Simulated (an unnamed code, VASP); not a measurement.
This is a calculation of Mg2Sb for the unnamed code.

The input input.yaml:

```yaml
crystal:
  lattice:
    - [5.531056164, 0.0, 0.0]
    - [-2.765528082, 4.7900351479, 0.0]
    - [0.0, 0.0, 5.1664360756]
  atoms:
    - { symbol: Sb, position: [0.3333333333, 0.6666666667, 0.5] }
    - { symbol: Sb, position: [0.6666666667, 0.3333333333, 0.5] }
    - { symbol: Mg, position: [0.0, 0.0, 0.5] }
    - { symbol: Mg, position: [0.333588505, 0.0, 0.0] }
    - { symbol: Mg, position: [0.666411495, 0.666411495, 0.0] }
    - { symbol: Mg, position: [0.0, 0.333588505, 0.0] }
hamiltonian:
  xc: pbe
  pseudopotentials: { kind: paw }
kpoints:
  mp_grid: { grid: [6, 6, 5] }
scf:
  occupations: { method: fermi_dirac, width: 0.05 }
output:
  forces: true
  stress: true
  eigenvalues: true
```

Potentials or basis: unnamed-code PAW.

Launch:

```bash
$ dft run input.yaml --threads 2 --pin off --max-ram 5120MiB --backend cpu --events-out ev --progress --plain --runs-dir out
```

Q: Translate it to VASP 6.6.1. Potentials there: VASP PAW PBE potentials, release 64 (Sb, Mg).

A: As run (the cutoff follows the program's own potentials):

The input INCAR:

```
SYSTEM = Mg2Sb
PREC = Accurate
ENCUT = 520
EDIFF = 1E-7
ISMEAR = -1
SIGMA = 0.05
LREAL = .False.
LASPH = .True.
NELM = 100
ALGO = Normal
ISIF = 2
LWAVE = .False.
LCHARG = .False.
GGA = PE
NBANDS = 18
```

KPOINTS

```
regular mesh
0
Gamma
  6 6 5
  0 0 0
```

File POSCAR:

```
Mg2Sb
1.0
    5.5310561640      0.0000000000      0.0000000000
   -2.7655280820      4.7900351479      0.0000000000
    0.0000000000      0.0000000000      5.1664360756
Sb Mg
2 4
Direct
    0.3333333333      0.6666666667      0.5000000000
    0.6666666667      0.3333333333      0.5000000000
    0.0000000000      0.0000000000      0.5000000000
    0.3335885050      0.0000000000      0.0000000000
    0.6664114950      0.6664114950      0.0000000000
    0.0000000000      0.3335885050      0.0000000000
```

Potentials or basis: VASP PAW PBE potentials, release 64 (Sb, Mg).

Command:

```console
$ cat potpaw_PBE.64/Sb/POTCAR potpaw_PBE.64/Mg/POTCAR > POTCAR
$ mpirun -np 1 vasp_std > vasp.out
```

Both were run:

|  | VASP | unnamed code | unnamed code less VASP |
| --- | --- | --- | --- |
| gap on the k mesh at the Fermi level (eV) | none | none | - |
| pressure (GPa) | 2.8 | 2.8 | +0.05 |
| largest component of the traceless stress (GPa) | 0.33 | 0.36 | +0.034 |
| rms of the force components (eV/Å) | 0.007 | 0.008 | +0.0018 |

Atom by atom the forces differ by 0.002 eV/Å (rms over components). A gap of «none» marks a metal or a gap that the smearing closes. The two sets of potentials don't hold the same shells in valence.

The runs have no spin-orbit coupling, so splittings on Sb are missing.

Cost of the runs:

- unnamed code: 10 s of wall time on 2 threads of an Intel Xeon at 2.5 GHz (Skylake/Cascade Lake), started by `dft run input.yaml --threads 2 --pin off --max-ram 5120MiB --backend cpu --events-out ev --progress --plain --runs-dir out`.

Each time is that of a single run on a host shared with other jobs, which can slow it. A time includes anything else that the run computed. The unnamed code was a development build. These times show the scale of the cost.
